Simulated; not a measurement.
BaO: equation of state with PBEsol

The system is BaO.

```
Ba O
1.0
     0.00000    2.75000    2.75000
     2.75000    0.00000    2.75000
     2.75000    2.75000    0.00000
Ba O
1 1
Direct
  0.00000 0.00000 0.00000
  0.50000 0.50000 0.50000
```

- Program: an electronic-structure code
- Task: equation of state
- Functional: PBEsol
- Potentials or basis: all-electron LAPW, scalar-relativistic
- Basis error allowed: 0.0005 eV/atom
- k mesh: 8 × 8 × 8
- Occupations: fermi-dirac, width 0.05 eV
- Spin: no spin polarisation

* Equilibrium volume: 20.68 Å³/atom
* Bulk modulus: 78 GPa
* Pressure derivative of the bulk modulus: 4.6

Energy against volume, from the lowest point:
| volume (Å³/atom) | energy (meV/atom) |
| --- | --- |
| 19.549 | 16.64 |
| 19.965 | 6.32 |
| 20.381 | 0.95 |
| 20.797 | 0.00 |
| 21.213 | 2.98 |
| 21.629 | 9.48 |
| 22.045 | 19.12 |

All runs of the series together: 48 s on 1 thread of Arm Neoverse V2, with other jobs on the host.

The run has no spin-orbit coupling, so splittings on Ba are missing.
